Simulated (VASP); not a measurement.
CsO2:

```
CELL_PARAMETERS angstrom
-2.23850 2.23850 3.67500
2.23850 -2.23850 3.67500
2.23850 2.23850 -3.67500
ATOMIC_POSITIONS crystal
Cs 0.00000 0.00000 0.00000
O 0.58110 0.58110 0.00000
O 0.41890 0.41890 0.00000
```

| Item | Value |
| --- | --- |
| Program | VASP 6.6.1 |
| Task | single point |
| Functional | PBE |
| Potentials or basis | VASP PAW PBE potentials, release 64 (Cs_sv, O) |
| Cutoff | 520 eV |
| k mesh | 8 × 8 × 8 |
| Occupations | fermi-dirac, width 0.05 eV |
| Spin | no spin polarisation |

On this cell: pressure 8.6 GPa; largest force 10.729 eV/Å; band gap on the k mesh none (metal or under the smearing width).

The same run follows on a disturbed copy (atoms moved at random, drawn with an rms of 0.05 Å):

```
Cs O
1.0
    -2.23850    2.23850    3.67500
     2.23850   -2.23850    3.67500
     2.23850    2.23850   -3.67500
Cs O
1 2
Cartesian
  0.0440 -0.0346 0.0042
  0.0456 0.0044 4.2476
  -0.0125 0.0206 3.0360
```

**Question.** What changes?

**Answer.** The energy (extrapolated to zero smearing) moves by -65.6 meV/atom; pressure 7.1 GPa; largest force 8.658 eV/Å; band gap on the k mesh none (metal or under the smearing width).

Forces in eV/Å, atoms in the order of the input:
```
Cs  -0.031  0.054 -0.042
O    0.374 -0.128  8.649
O   -0.344  0.074 -8.607
```

Stress tensor (GPa, compression positive):
```
-0.15 -0.04  1.03
-0.04 -0.19 -0.29
 1.03 -0.29 21.58
```

Caveats: the standard files for N, O and F lose accuracy on very short bonds; an odd number of electrons without spin polarisation forces a metal; a magnetic or distorted state may lie lower.

Time and hardware: of two timed runs behind this (PBE single point; inputs of 3 atoms), the shorter took 80 s of wall time and the longer 4.8 min, on one MPI rank of Intel Xeon Platinum 8488C (Sapphire Rapids). Launch command: `mpirun -np 1 vasp_std > vasp.out`. The hosts were shared with other jobs.
